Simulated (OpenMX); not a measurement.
**GaAs: equation of state with PBE**

Crystal: GaAs.

```xyz
2
Lattice="0.0000 2.8268 2.8268 2.8268 0.0000 2.8268 2.8268 2.8268 0.0000" Properties=species:S:1:pos:R:3 pbc="T T T"
As    4.2403    4.2403    4.2403
Ga    0.0000    0.0000    0.0000
```

```yaml
Program: OpenMX 3.8.5
Task: equation of state
Functional: PBE
Potentials_or_basis: OpenMX 2013 PBE set, As7.0-s3p2d2f1, Ga7.0-s3p2d2f1, fixed grid of 45 × 45 × 45 points
k_mesh: 9 × 9 × 9
Occupations: fermi-dirac, width 0.05 eV
Spin: no spin polarisation
```

| Property | Result |
| --- | --- |
| Equilibrium volume | 24.36 Å³/atom (rough: see the caveat) |
| Bulk modulus | 56 GPa (rough) |

Energy against volume, from the lowest point:
```
volume (Å³/atom)  energy (meV/atom)
          21.234              89.62
          21.686              62.79
          22.138              41.19
          22.590              24.72
          23.041              12.73
          23.493               4.45
          23.945               0.00
```

Caveat: the minimum lies near or beyond the end of the volumes run; volumes in these bases differ from converged ones by about 1 %, for some elements by several; the basis of atomic orbitals isn't converged, which shifts pressures, moduli and gaps.
